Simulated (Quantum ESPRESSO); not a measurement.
# ZnSe (Stilleite) (F-43m) in Quantum ESPRESSO: a series of runs, part 2 of 4

Quantum ESPRESSO 7.5.

## Step 3: Dielectric tensor, PBE

pw.in reads:

```
&CONTROL
  calculation = 'scf'
  prefix = 'pwscf'
  outdir = './tmp'
  pseudo_dir = './pseudo'
  tprnfor = .true.
  tstress = .true.
  disk_io = 'low'
/
&SYSTEM
  ibrav = 0
  nat = 2
  ntyp = 2
  ecutwfc = 86
  nbnd = 26
  occupations = 'smearing'
  smearing = 'fd'
  degauss = 0.00367493
/
&ELECTRONS
  conv_thr = 4d-10
  electron_maxstep = 120
  mixing_beta = 0.5
/
ATOMIC_SPECIES
Se    78.9710 Se.upf
Zn    65.3800 Zn.upf
CELL_PARAMETERS angstrom
   0.0000000000    2.8338000000    2.8338000000
   2.8338000000    0.0000000000    2.8338000000
   2.8338000000    2.8338000000    0.0000000000
ATOMIC_POSITIONS crystal
Se     0.7500000000    0.7500000000    0.7500000000
Zn     0.0000000000    0.0000000000    0.0000000000
K_POINTS automatic
2 2 2 1 1 1
```

scf2.in reads:

```
&CONTROL
  calculation = 'scf'
  prefix = 'pwscf'
  outdir = './tmp'
  pseudo_dir = './pseudo'
  tprnfor = .true.
  tstress = .true.
  disk_io = 'low'
/
&SYSTEM
  ibrav = 0
  nat = 2
  ntyp = 2
  ecutwfc = 86
  nbnd = 26
  occupations = 'fixed'
/
&ELECTRONS
  conv_thr = 1d-13
  electron_maxstep = 120
  mixing_beta = 0.5
  startingpot = 'file'
  startingwfc = 'file'
/
ATOMIC_SPECIES
Se    78.9710 Se.upf
Zn    65.3800 Zn.upf
CELL_PARAMETERS angstrom
   0.0000000000    2.8338000000    2.8338000000
   2.8338000000    0.0000000000    2.8338000000
   2.8338000000    2.8338000000    0.0000000000
ATOMIC_POSITIONS crystal
Se     0.7500000000    0.7500000000    0.7500000000
Zn     0.0000000000    0.0000000000    0.0000000000
K_POINTS automatic
2 2 2 1 1 1
```

ph.in reads:

```
dielectric of ZnSe
&INPUTPH
  prefix = 'pwscf'
  outdir = './tmp'
  tr2_ph = 1d-18
  fildyn = 'dyn'
  niter_ph = 90
  alpha_mix(1) = 0.7
  epsil = .true.
  trans = .false.
  zeu = .true.
/
0.0000000000 0.0000000000 0.0000000000
```

Potentials or basis: unnamed-code NC SR PBE.

Run with:

```
$ OMP_NUM_THREADS=1 pw.x -in pw.in > pw.out
$ OMP_NUM_THREADS=1 pw.x -in scf2.in > scf2.out
$ OMP_NUM_THREADS=1 ph.x -in ph.in > ph.out
```

pw.out:

```text
[... set-up lines left out ...]
     Self-consistent Calculation

     iteration #  1     ecut=    86.00 Ry     beta= 0.50
     Davidson diagonalization with overlap
     ethr =  1.00E-02,  avg # of iterations =  5.0

     Threshold (ethr) on eigenvalues was too large:
     Diagonalizing with lowered threshold

     Davidson diagonalization with overlap
     ethr =  1.98E-04,  avg # of iterations =  4.5

     total energy              =    -660.57996042 Ry
     estimated scf accuracy    <       0.07155610 Ry

     iteration #  2     ecut=    86.00 Ry     beta= 0.50
     Davidson diagonalization with overlap
     ethr =  1.99E-04,  avg # of iterations =  2.0

     total energy              =    -660.59690346 Ry
     estimated scf accuracy    <       0.00765100 Ry

     iteration #  3     ecut=    86.00 Ry     beta= 0.50
     Davidson diagonalization with overlap
     ethr =  2.13E-05,  avg # of iterations =  2.0

     total energy              =    -660.59793217 Ry
     estimated scf accuracy    <       0.00097986 Ry

     iteration #  4     ecut=    86.00 Ry     beta= 0.50
     Davidson diagonalization with overlap
     ethr =  2.72E-06,  avg # of iterations =  2.0

     total energy              =    -660.59799238 Ry
     estimated scf accuracy    <       0.00004137 Ry

     iteration #  5     ecut=    86.00 Ry     beta= 0.50
     Davidson diagonalization with overlap
     ethr =  1.15E-07,  avg # of iterations =  2.0

     total energy              =    -660.59799752 Ry
     estimated scf accuracy    <       0.00000248 Ry

     iteration #  6     ecut=    86.00 Ry     beta= 0.50
     Davidson diagonalization with overlap
     ethr =  6.88E-09,  avg # of iterations =  2.0

     total energy              =    -660.59799796 Ry
     estimated scf accuracy    <       0.00000012 Ry

     iteration #  7     ecut=    86.00 Ry     beta= 0.50
     Davidson diagonalization with overlap
     ethr =  3.22E-10,  avg # of iterations =  3.5

     total energy              =    -660.59799802 Ry
     estimated scf accuracy    <       0.00000004 Ry

     iteration #  8     ecut=    86.00 Ry     beta= 0.50
     Davidson diagonalization with overlap
     ethr =  1.01E-10,  avg # of iterations =  2.0

     total energy              =    -660.59799803 Ry
     estimated scf accuracy    <          1.3E-09 Ry

     iteration #  9     ecut=    86.00 Ry     beta= 0.50
     Davidson diagonalization with overlap
     ethr =  3.64E-12,  avg # of iterations =  2.0

     total energy              =    -660.59799803 Ry
     estimated scf accuracy    <          6.6E-10 Ry

     iteration # 10     ecut=    86.00 Ry     beta= 0.50
     Davidson diagonalization with overlap
     ethr =  1.84E-12,  avg # of iterations =  2.0

     End of self-consistent calculation

          k = 0.1768 0.1768 0.1768 (  4140 PWs)   bands (ev):

  -116.8192 -70.9772 -70.9771 -70.9771 -38.4723 -38.4722 -38.4722 -38.4675
   -38.4675  -4.4809   1.8986   1.8986   1.9110   2.2140   2.2140   5.3605
     7.9343   7.9343  11.1499  14.8406  14.8406  14.9717  18.8541  18.8541
    19.1199  22.3830

          k =-0.1768-0.1768 0.5303 (  4143 PWs)   bands (ev):

  -116.8192 -70.9772 -70.9772 -70.9771 -38.4723 -38.4721 -38.4720 -38.4676
   -38.4674  -3.9271   1.9315   2.0169   2.1147   2.2411   2.3575   3.8070
     5.9669   6.8203  12.1557  14.0008  15.9484  16.7389  19.4317  21.7033
    22.5414  22.7742

     the Fermi energy is     9.5444 ev

!    total energy              =    -660.59799803 Ry
     estimated scf accuracy    <          3.2E-11 Ry
     smearing contrib. (-TS)   =      -0.00000000 Ry
     internal energy E=F+TS    =    -660.59799803 Ry

     The total energy is F=E-TS. E is the sum of the following terms:
     one-electron contribution =    -488.42631389 Ry
     hartree contribution      =     249.97469480 Ry
     xc contribution           =     -93.40324925 Ry
     ewald contribution        =    -328.74312968 Ry

     convergence has been achieved in  10 iterations

     Forces acting on atoms (cartesian axes, Ry/au):

     atom    1 type  1   force =    -0.00000000   -0.00000000   -0.00000000
     atom    2 type  2   force =     0.00000000    0.00000000    0.00000000

     Total force =     0.000000     Total SCF correction =     0.000000

     Computing stress (Cartesian axis) and pressure

          total   stress  (Ry/bohr**3)                   (kbar)     P=       24.61
   0.00016731  -0.00000000  -0.00000000           24.61       -0.00       -0.00
  -0.00000000   0.00016731  -0.00000000           -0.00       24.61       -0.00
  -0.00000000  -0.00000000   0.00016731           -0.00       -0.00       24.61

=------------------------------------------------------------------------------=
   JOB DONE.
=------------------------------------------------------------------------------=
```

scf2.out:

```text
[... set-up lines left out ...]
     Self-consistent Calculation

     iteration #  1     ecut=    86.00 Ry     beta= 0.50
     Davidson diagonalization with overlap
     ethr =  1.00E-05,  avg # of iterations =  1.0

[... 56 lines left out ...]
     Computing stress (Cartesian axis) and pressure

          total   stress  (Ry/bohr**3)                   (kbar)     P=       24.60
   0.00016721  -0.00000000   0.00000000           24.60       -0.00        0.00
  -0.00000000   0.00016721  -0.00000000           -0.00       24.60       -0.00
  -0.00000000  -0.00000000   0.00016721           -0.00       -0.00       24.60

=------------------------------------------------------------------------------=
   JOB DONE.
=------------------------------------------------------------------------------=
```

Run time: 35 s. Hardware: 1 thread of AMD EPYC 7R43 (Zen 3), shared host; peak memory 0.09 GiB.

Results:

* Free energy: -8987.8936 eV
* Pressure: 2.5 GPa
* Electronic dielectric tensor (diagonal): 9.49
* Born charges (mean of the diagonal): Se -2.82; Zn +2.08 e

Levels at points of the mesh, in eV from the valence-band top:
```tsv
k point	band 13	band 14	band 15	band 16	band 17	band 18	band 19	band 20	band 21	band 22
(0.25, 0.25, 0.25)	-6.02	-5.72	-5.72	-2.57	0.00	0.00	3.22	6.91	6.91	7.04
```

Electronic dielectric tensor:
```
9.49 0.00 0.00
0.00 9.49 0.00
0.00 0.00 9.49
```

Born effective charge tensors (e):
atom 1, Se
```
-2.82  0.00  0.00
 0.00 -2.82  0.00
 0.00  0.00 -2.82
```
atom 2, Zn
```
2.08 0.00 0.00
0.00 2.08 0.00
0.00 0.00 2.08
```

Caveat: the k mesh is coarse (spacing up to 0.96 Å⁻¹), so the values aren't converged; the mesh is thin for the dielectric tensor, Born charges and intensities, which usually come out too large; the Born charges break their sum rule by 0.74 e, a sign of too thin a mesh.

## Step 4: Dielectric tensor, PBE

Edit pw.in of step 3 so:

```diff
@@ -35,2 +35,2 @@
 K_POINTS automatic
-2 2 2 1 1 1
+4 4 4 1 1 1
```

gamma.in reads:

```
&CONTROL
  calculation = 'bands'
  prefix = 'pwscf'
  outdir = './tmp'
  pseudo_dir = './pseudo'
  disk_io = 'low'
  verbosity = 'high'
/
&SYSTEM
  ibrav = 0
  nat = 2
  ntyp = 2
  ecutwfc = 86
  nbnd = 26
  occupations = 'smearing'
  smearing = 'fd'
  degauss = 0.00367493
/
&ELECTRONS
  conv_thr = 1d-08
  electron_maxstep = 120
  mixing_beta = 0.5
  diago_full_acc = .true.
  startingwfc = 'random'
/
ATOMIC_SPECIES
Se    78.9710 Se.upf
Zn    65.3800 Zn.upf
CELL_PARAMETERS angstrom
   0.0000000000    2.8338000000    2.8338000000
   2.8338000000    0.0000000000    2.8338000000
   2.8338000000    2.8338000000    0.0000000000
ATOMIC_POSITIONS crystal
Se     0.7500000000    0.7500000000    0.7500000000
Zn     0.0000000000    0.0000000000    0.0000000000
K_POINTS crystal
1
0.0 0.0 0.0 1
```

Edit scf2.in of step 3 so:

```diff
@@ -22,3 +22,2 @@
   startingpot = 'file'
-  startingwfc = 'file'
 /
@@ -35,2 +34,2 @@
 K_POINTS automatic
-2 2 2 1 1 1
+4 4 4 1 1 1
```

ph.in is that of step 3.

Potentials or basis: unnamed-code NC SR PBE.

Run with:

```
$ OMP_NUM_THREADS=1 pw.x -in pw.in > pw.out
$ OMP_NUM_THREADS=1 pw.x -in gamma.in > gamma.out
$ OMP_NUM_THREADS=1 pw.x -in scf2.in > scf2.out
$ OMP_NUM_THREADS=1 ph.x -in ph.in > ph.out
```

pw.out:

```text
[... set-up lines left out ...]
     Self-consistent Calculation

     iteration #  1     ecut=    86.00 Ry     beta= 0.50
     Davidson diagonalization with overlap
     ethr =  1.00E-02,  avg # of iterations =  5.5

     Threshold (ethr) on eigenvalues was too large:
     Diagonalizing with lowered threshold

     Davidson diagonalization with overlap
     ethr =  1.90E-04,  avg # of iterations =  3.2

     total energy              =    -660.58485258 Ry
     estimated scf accuracy    <       0.06850000 Ry

     iteration #  2     ecut=    86.00 Ry     beta= 0.50
     Davidson diagonalization with overlap
     ethr =  1.90E-04,  avg # of iterations =  2.3
[... 50 lines left out ...]
     total energy              =    -660.60237282 Ry
     estimated scf accuracy    <          8.6E-10 Ry

     iteration # 10     ecut=    86.00 Ry     beta= 0.50
     Davidson diagonalization with overlap
     ethr =  2.38E-12,  avg # of iterations =  2.0

     End of self-consistent calculation

          k = 0.0884 0.0884 0.0884 (  4147 PWs)   bands (ev):

  -116.8192 -70.9772 -70.9771 -70.9771 -38.5339 -38.5339 -38.5339 -38.5292
   -38.5292  -4.7757   1.8534   1.8623   1.8623   2.2140   2.2140   7.0683
     8.2317   8.2317  10.6583  14.1387  14.4537  14.4537  19.0820  19.0820
    19.1846  20.8378

          k = 0.2652 0.2652-0.0884 (  4133 PWs)   bands (ev):

  -116.8192 -70.9772 -70.9772 -70.9772 -38.5339 -38.5338 -38.5338 -38.5292
   -38.5292  -4.3452   1.9186   1.9224   1.9678   2.2039   2.2354   4.8070
     6.9166   7.8571  11.8553  14.5854  14.9966  15.2585  18.1466  19.7372
    20.8096  22.9689

          k =-0.2652-0.2652 0.4419 (  4138 PWs)   bands (ev):

  -116.8192 -70.9772 -70.9772 -70.9772 -38.5339 -38.5338 -38.5337 -38.5292
   -38.5292  -4.0534   1.9351   1.9573   2.1912   2.2359   2.3564   3.3851
     6.8361   7.2868  11.7175  14.2745  15.3223  16.8048  19.3651  20.8206
    21.5319  22.4079
[... 15 lines left out ...]
          k =-0.0884-0.4419 0.6187 (  4141 PWs)   bands (ev):

  -116.8192 -70.9772 -70.9772 -70.9772 -38.5339 -38.5337 -38.5336 -38.5292
   -38.5291  -3.8594   1.9502   2.0372   2.1496   2.2248   2.4606   3.7140
     5.5091   6.3278  12.7605  13.9869  15.6659  17.4681  18.8323  21.6029
    22.5406  24.0468

          k = 0.0884-0.2652 0.4419 (  4138 PWs)   bands (ev):

  -116.8192 -70.9772 -70.9772 -70.9772 -38.5339 -38.5338 -38.5337 -38.5292
   -38.5291  -4.0658   1.9414   1.9729   2.1045   2.2278   2.2802   4.0419
     6.1152   7.1026  12.6485  13.9457  15.0919  16.6386  18.7788  20.9913
    22.0918  22.6778

          k =-0.6187 0.0884 0.0884 (  4135 PWs)   bands (ev):

  -116.8192 -70.9772 -70.9772 -70.9772 -38.5341 -38.5336 -38.5336 -38.5293
   -38.5291  -3.8646   1.8989   2.0757   2.0927   2.2551   2.3786   3.7929
     5.9169   6.3679  11.7129  12.5056  17.6968  18.5210  19.5075  22.0409
    22.7123  23.4810

          k = 0.2652 0.2652 0.2652 (  4158 PWs)   bands (ev):

  -116.8192 -70.9772 -70.9772 -70.9772 -38.5339 -38.5338 -38.5338 -38.5292
   -38.5292  -4.2217   1.9250   1.9250   2.1035   2.2262   2.2262   3.9019
     7.6254   7.6254  11.0158  14.8470  14.8470  16.4061  18.8287  19.9561
    19.9561  23.8416

          k =-0.2652-0.2652 0.7955 (  4137 PWs)   bands (ev):

  -116.8192 -70.9772 -70.9772 -70.9772 -38.5339 -38.5338 -38.5337 -38.5292
   -38.5291  -3.9413   1.9453   2.0022   2.1827   2.2217   2.4076   3.6429
     5.5869   7.0464  12.3363  14.5497  16.2973  16.5362  18.5407  19.5880
    22.5026  24.1003

     the Fermi energy is     9.6322 ev

!    total energy              =    -660.60237282 Ry
     estimated scf accuracy    <          1.8E-12 Ry
     smearing contrib. (-TS)   =      -0.00000000 Ry
     internal energy E=F+TS    =    -660.60237282 Ry

     The total energy is F=E-TS. E is the sum of the following terms:
     one-electron contribution =    -488.37551218 Ry
     hartree contribution      =     249.91242511 Ry
     xc contribution           =     -93.39615607 Ry
     ewald contribution        =    -328.74312968 Ry

     convergence has been achieved in  10 iterations

     Forces acting on atoms (cartesian axes, Ry/au):

     atom    1 type  1   force =    -0.00000000    0.00000000    0.00000000
     atom    2 type  2   force =     0.00000000   -0.00000000    0.00000000

     Total force =     0.000000     Total SCF correction =     0.000000

     Computing stress (Cartesian axis) and pressure

          total   stress  (Ry/bohr**3)                   (kbar)     P=       20.93
   0.00014225   0.00000000   0.00000000           20.93        0.00        0.00
   0.00000000   0.00014225   0.00000000            0.00       20.93        0.00
   0.00000000   0.00000000   0.00014225            0.00        0.00       20.93

=------------------------------------------------------------------------------=
   JOB DONE.
=------------------------------------------------------------------------------=
```

gamma.out:

```text
[... set-up lines left out ...]
     The potential is recalculated from file :

     Starting wfcs are random

     Band Structure Calculation
     Davidson diagonalization with overlap

     Computing kpt #:     1  of     1

     ethr =  2.78E-11,  avg # of iterations = 38.0

     End of band structure calculation

          k = 0.0000 0.0000 0.0000 (  4111 PWs)   bands (ev):

  -116.8192 -70.9772 -70.9772 -70.9772 -38.5339 -38.5339 -38.5339 -38.5292
   -38.5292  -4.8763   1.8465   1.8465   1.8465   2.2153   2.2153   8.3833
     8.3833   8.3833   9.6727  14.2002  14.2002  14.2002  18.3185  19.8755
    19.8755  21.4448

=------------------------------------------------------------------------------=
   JOB DONE.
=------------------------------------------------------------------------------=
```

scf2.out:

```text
[... set-up lines left out ...]
     Self-consistent Calculation

     iteration #  1     ecut=    86.00 Ry     beta= 0.50
     Davidson diagonalization with overlap
     ethr =  1.00E-05,  avg # of iterations = 13.1

[... 112 lines left out ...]
     Computing stress (Cartesian axis) and pressure

          total   stress  (Ry/bohr**3)                   (kbar)     P=       20.92
   0.00014224  -0.00000000  -0.00000000           20.92       -0.00       -0.00
  -0.00000000   0.00014224  -0.00000000           -0.00       20.92       -0.00
  -0.00000000  -0.00000000   0.00014224           -0.00       -0.00       20.92

=------------------------------------------------------------------------------=
   JOB DONE.
=------------------------------------------------------------------------------=
```

Wall time 2.7 min (1 thread of AMD EPYC 7R43 (Zen 3), shared host); peak memory 0.1 GiB.

Results:

```yaml
Free_energy: -8987.9532 eV
Pressure: 2.1 GPa
Electronic_dielectric_tensor_diagonal: 7.36
Born_charges_mean_of_the_diagonal: Se -2.07; Zn +2.05 e
```

Electronic dielectric tensor:
```
7.36 0.00 0.00
0.00 7.36 0.00
0.00 0.00 7.36
```

Born effective charge tensors (e):
atom 1, Se
```
-2.07  0.00  0.00
 0.00 -2.07  0.00
 0.00  0.00 -2.07
```
atom 2, Zn
```
2.05 0.00 0.00
0.00 2.05 0.00
0.00 0.00 2.05
```

Caveat: the mesh is thin for the dielectric tensor, Born charges and intensities, which usually come out too large.

[end of part 2 of 4]
